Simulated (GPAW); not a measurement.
Crystal: Ti2GaC.

```
Ga Ti C
1.0
     3.07046    0.00000    0.00000
    -1.53523    2.65909    0.00000
     0.00000    0.00000   13.33673
Ga Ti C
2 4 2
Direct
  0.66667 0.33333 0.25000
  0.33333 0.66667 0.75000
  0.33333 0.66667 0.41404
  0.66667 0.33333 0.91404
  0.66667 0.33333 0.58596
  0.33333 0.66667 0.08596
  0.00000 0.00000 0.00000
  0.00000 0.00000 0.50000
```

The cell comes from a database or a generator and needn't be the stable form of this composition.

Base run:

| Item | Value |
| --- | --- |
| Program | GPAW 26.7.0 |
| Functional | PBEsol |
| Potentials or basis | PAW data sets generated in the run's folder for this functional |
| Cutoff | 800 eV |
| Basis | pw |
| k mesh | 7 × 7 × 2 |
| Occupations | fermi-dirac, width 0.05 eV |
| Spin | no spin polarisation |

Its results: pressure -3.3 GPa; largest force 0.258 eV/Å.

Problem. The run is repeated on the same cell with these changes: functional from PBEsol to LDA; potentials or basis from PAW data sets generated in the run's folder for this functional to the program's PAW data sets (release 1.2.1) made for this functional. What comes out?

Solution. Pressure -7.7 GPa; largest force 0.414 eV/Å.

Wall-clock times with 8 atoms in the input: LDA band structure, 10 min; PBEsol band structure, 12 min. They ran on one thread of Arm Neoverse V1. Each time covers all that its run computed. The hosts were shared, so the times are rough.
